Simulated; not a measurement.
# Cs2O: checks on the settings of a gradient run

Aim: follow the field gradients at the nuclei of Cs2O through further changes. The cell is a COD entry. Its positions were relaxed in an earlier run. Planned: a check of ecutrho_ratio with ecutwfc; a check of n_extra_bands.

Computed with an electronic-structure code (DFT, PBE, plane-wave PAW, default files, scalar-relativistic, as far as a step names no other, unless a step's input says otherwise).

### Step 1. Starting point

The structure is trigonal, space group R-3m (No. 166). The conventional cell has a = 4.256 Å, b = 4.256 Å, c = 18.990 Å, α = 90.00°, β = 90.00°, γ = 120.00°. Cs (site symmetry 3m) has 3 O at 2.86 Å as nearest neighbours. Around O (site symmetry -3m) lie 6 Cs at 2.86 Å.

Structure file:

```cif
data_structure
_symmetry_space_group_name_H-M 'P 1'
_symmetry_Int_Tables_number 1
_cell_length_a 6.7902
_cell_length_b 6.7902
_cell_length_c 6.7902
_cell_angle_alpha 36.528
_cell_angle_beta 36.528
_cell_angle_gamma 36.528
_cell_volume 99.30
loop_
_atom_site_label
_atom_site_type_symbol
_atom_site_fract_x
_atom_site_fract_y
_atom_site_fract_z
_atom_site_occupancy
Cs1 Cs 0.25579 0.25579 0.25579 1
Cs2 Cs 0.74421 0.74421 0.74421 1
O1 O 0.00000 0.00000 0.00000 1
```

The earlier run gave: gap on the mesh 1.21 eV, largest force 0.000 eV/Å, pressure 0.9 GPa.

Site by site (atoms counted from 1):

```tsv
site	atoms	first shell	V_zz (10²¹ V/m²)	η	C_Q (MHz)
Cs	1, 2	3 O at 2.86 Å	7.04	0.00	-0.584 (¹³³Cs)
O	3	6 Cs at 2.86 Å	0.29	0.00	-0.181 (¹⁷O)
```

C_Q = eQV_zz/h, which is 24.18 MHz for Q = 1 b and V_zz = 10²¹ V/m²; η = (V_xx − V_yy)/V_zz. Quadrupole moments are those of Pyykkö's year-2017 table.

### Step 2. Trying other settings (basis.ecutrho_ratio = 6, basis.ecutwfc = 200 eV)

input.yaml

```yaml
crystal:
  lattice:
    - [2.1279991083, 1.228600858, 6.33]
    - [-2.1279991083, 1.228600858, 6.33]
    - [0.0, -2.457201716, 6.33]
  atoms:
    - { symbol: Cs, position: [0.255787671, 0.255787671, 0.255787671] }
    - { symbol: Cs, position: [0.744212329, 0.744212329, 0.744212329] }
    - { symbol: O, position: [0.0, 0.0, 0.0] }
kpoints:
  mp_grid: { grid: [5, 5, 5] }
scf:
  occupations: { method: fermi_dirac, width: 0.02 }
hamiltonian:
  xc: pbe
  pseudopotentials: { kind: paw }
output:
  forces: true
  stress: true
  populations: true
  efg:
    quadrupole_moments_barn: { Cs: -0.00343, O: -0.02558 }
    contact_densities: true
basis:
  ecutrho_ratio: 6
  ecutwfc: "200 eV"
```

Run with:

```sh
> dft run input.yaml --threads 1 --pin off --max-ram 2560MiB --backend cpu --events-out ev --progress --plain --runs-dir out
```

What it wrote, cut to the lines that bear on the results:

```text
Warning: basis.ecutwfc = 200 eV is below the records' recommended 420 eV, and the density's cutoff is lower with it unless basis.ecutrho_ratio is high enough to keep the records' density cutoff: compare with a run at a higher cutoff
Warning: basis.ecutrho_ratio = 6 (ecutrho = 1200 eV) is below the records' recommended 1680 eV
Warning: RAYON_NUM_THREADS=1 ignored (pool sized by the plan → 1); use --threads N
[...]
Cs: output.efg is read without spin–orbit coupling, which moves field gradients at and beside such atoms by some per cent and up to a factor of two; PAW files take it under magnetization.noncollinear and magnetization.spin_orbit
[...]
Pseudopotentials: kind: paw
Pseudopotential: Cs, paw, valence charge 9, recommended cutoff 420 eV (normal), Cs.paw
Pseudopotential: O, paw, valence charge 6, recommended cutoff 420 eV (normal), O.paw
Functional definition: PBE
[...]
Crystal: 3 atoms, lattice volume = 99.297 Å³
Basis set: ecut = 200 eV, 645 PW (Γ), FFT grids on a1−a3, a2−a3, a3, exchange–correlation on 50×50×80 points (8 copies of the dense FFT grid, shifted against one another)
Bands: 16, of which v1, the nominal top of the filled ones, is band 12 counted from 1 (11 counted from 0)
Symmetry: 12 space group operations
Space group: R-3m (ITA 166), of the structure as read, at distance tolerance 4.6e-5 Å
k-points: 19 of 125
[...]
SCF iter   1: F=—  HF=-11903.593718 eV  |F-HF|=—  |Δ(HF+E_count)|=         —  Δρ=7.86e-2  dr2=4.66e0  ethr=1.77e-3  ⟨swp⟩=7.5  Hψ=1740  notcnv=0
[...]
SCF iter  11: F=-11902.775806 eV  HF=-11902.775806 eV  |F-HF|=2.55e-11  |Δ(HF+E_count)|=   1.23e-7  Δρ=4.09e-7  dr2=9.67e-11  ethr=4.17e-10  ⟨swp⟩=2.8  Hψ=1253  notcnv=0
[...]
SCF converged after 11 iterations
Free energy (F): -11902.775806 eV
[...]
E sigma→0 (E₀):  -11902.775806 eV
Fermi energy:    6.862638 eV
[...]
--- Forces (eV/Å), atoms counted from 1 ---
  atom   1  Cs     0.00000000     0.00000000     0.00016714
  atom   2  Cs     0.00000000    -0.00000000    -0.00016714
  atom   3  O      0.00000000     0.00000000     0.00000000
[...]
--- Stress (GPa, compression-positive) ---
        0.475833       0.000000      -0.000000
        0.000000       0.475833      -0.000000
       -0.000000      -0.000000       1.352450
  P = ⅓ Tr σ = 0.7680 GPa (7.680 kbar)
--- PAW observables at the nuclei: V_zz in 10²¹ V/m², potentials from the cell's mean, atoms counted from 1 ---
  atom   1  Cs V_zz =    +7.074611   η = 0.0000   by run symmetry: allowed   C_q = -0.5867 MHz
            electrostatic potential = -9375.583265 V   contact ρ = 1900624.065507 e/Å³
  atom   2  Cs V_zz =    +7.074611   η = 0.0000   by run symmetry: allowed   C_q = -0.5867 MHz
            electrostatic potential = -9375.583265 V   contact ρ = 1900624.065507 e/Å³
  atom   3  O  V_zz =    +0.377104   η = 0.0000   by run symmetry: allowed   C_q = -0.2332 MHz
            electrostatic potential = -617.567439 V   contact ρ = 2162.424603 e/Å³
--- Band table (eV; the first three rows and the last of 19) ---
  k-point 0: bands = ["-15.4022", "-15.0379", "-9.6227", "-2.7654", "-1.6948", "-1.6948", "-1.4446", "-1.4446", "-1.2956", "5.2831", "5.6606", "5.6606", "7.4531", "9.9134", "11.0250", "11.0250"]
[...]
--- Löwdin populations: 3 sites ---
  site symbol       q [e]
     0     Cs      8.1274
     1     Cs      8.1274
     2      O      7.3474
  spilling = 0.016579 (of n_electrons = 24.000000)
```

It took 4.4 s on 1 thread of Intel Xeon Platinum 8488C (Sapphire Rapids), shared host; peak memory 0.38 GiB.

State: gap on the mesh 1.23 eV, largest force 0.000 eV/Å, pressure 0.8 GPa.

Beside the values of step 1 (V_zz in 10²¹ V/m²):

| site | atoms | V_zz, PBE relaxed | V_zz, new settings | η, PBE relaxed | η, new settings |
| --- | --- | --- | --- | --- | --- |
| Cs | 1, 2 | 7.04 | 7.07 | 0.00 | 0.00 |
| O | 3 | 0.29 | 0.38 | 0.00 | 0.00 |

The sizes of the gradients above 0.15 moved by 29 % at O (0.29 to 0.38). The free energy moved by +2202.1 meV/atom. These settings are under the usual standard, and the error shows.

### Step 3. A check on settings: scf.n_extra_bands = 2

input.yaml: that of step 2 with these lines changed.

```diff
@@ -13,2 +13,3 @@
   occupations: { method: fermi_dirac, width: 0.02 }
+  n_extra_bands: 2
 hamiltonian:
@@ -23,4 +24 @@
     contact_densities: true
-basis:
-  ecutrho_ratio: 6
-  ecutwfc: "200 eV"
```

Run with:

```sh
> dft run input.yaml --threads 1 --pin off --max-ram 2560MiB --backend cpu --events-out ev --progress --plain --runs-dir out
```

What it wrote, cut to the lines that bear on the results:

```text
Warning: RAYON_NUM_THREADS=1 ignored (pool sized by the plan → 1); use --threads N
[...]
scf.n_extra_bands = 2 over 12 filled bands (N_el = 24.0): the run solves 14 bands
Cs: output.efg is read without spin–orbit coupling, which moves field gradients at and beside such atoms by some per cent and up to a factor of two; PAW files take it under magnetization.noncollinear and magnetization.spin_orbit
[...]
Pseudopotentials: kind: paw
Pseudopotential: Cs, paw, valence charge 9, recommended cutoff 420 eV (normal), Cs.paw
Pseudopotential: O, paw, valence charge 6, recommended cutoff 420 eV (normal), O.paw
Functional definition: PBE
[...]
Crystal: 3 atoms, lattice volume = 99.297 Å³
Basis set: ecut = 420 eV, 1941 PW (Γ), FFT grids on a1−a3, a2−a3, a3, exchange–correlation on 60×60×96 points (8 copies of the dense FFT grid, shifted against one another)
[...]
  P = ⅓ Tr σ = 0.9081 GPa (9.081 kbar)
--- PAW observables at the nuclei: V_zz in 10²¹ V/m², potentials from the cell's mean, atoms counted from 1 ---
  atom   1  Cs V_zz =    +7.040645   η = 0.0000   by run symmetry: allowed   C_q = -0.5839 MHz
            electrostatic potential = -9375.221627 V   contact ρ = 1900622.533857 e/Å³
  atom   2  Cs V_zz =    +7.040645   η = 0.0000   by run symmetry: allowed   C_q = -0.5839 MHz
            electrostatic potential = -9375.221627 V   contact ρ = 1900622.533857 e/Å³
  atom   3  O  V_zz =    +0.293268   η = 0.0000   by run symmetry: allowed   C_q = -0.1814 MHz
            electrostatic potential = -625.320467 V   contact ρ = 2159.092366 e/Å³
--- Band table (eV; the first three rows and the last of 19) ---
  k-point 0: bands = ["-15.3802", "-15.0276", "-8.3830", "-2.7247", "-1.7111", "-1.7111", "-1.4593", "-1.4593", "-1.3095", "5.3697", "5.6807", "5.6807", "7.4388", "9.8908"]
[...]
--- Löwdin populations: 3 sites ---
  site symbol       q [e]
     0     Cs      8.1364
     1     Cs      8.1364
     2      O      7.2900
  spilling = 0.018215 (of n_electrons = 24.000000)
```

Wall time 5.1 s (1 thread of Intel Xeon Platinum 8488C (Sapphire Rapids), shared host); peak memory 0.44 GiB.

At the end: gap on the mesh 1.21 eV, largest force 0.000 eV/Å, pressure 0.9 GPa.

Against step 1 (V_zz in 10²¹ V/m²):

```csv
site,atoms,"V_zz, PBE relaxed","V_zz, n_extra_bands 2","η, PBE relaxed","η, n_extra_bands 2"
Cs,"1, 2",7.04,7.04,0.00,0.00
O,3,0.29,0.29,0.00,0.00
```

The sizes of the gradients above 0.15 moved by less than 0.1 % at any site. The free energy stayed within 0.1 meV/atom.

### Step 4. Summary of results

```
                                                               quantity                                                                value
                                                         state (step 1)  gap on the mesh 1.21 eV, largest force 0.000 eV/Å, pressure 0.9 GPa
                                       V_zz by site, step 1 (10²¹ V/m²)                                                      Cs 7.04, O 0.29
                                            largest C_Q in size, step 1                                               0.584 MHz, ¹³³Cs at Cs
step 2 (basis.ecutrho_ratio = 6, basis.ecutwfc = 200 eV) against step 1                            29 % at O (0.29 to 0.38); coarse settings
                          step 3 (scf.n_extra_bands = 2) against step 1                                          less than 0.1 % at any site
```

In words: The largest gradient sits at Cs (3 O at 2.86 Å). The gap, too, lacks spin–orbit coupling.

These are semilocal Kohn-Sham gaps, which aren't the measured quantity. Such gaps usually fall short of the measured ones.
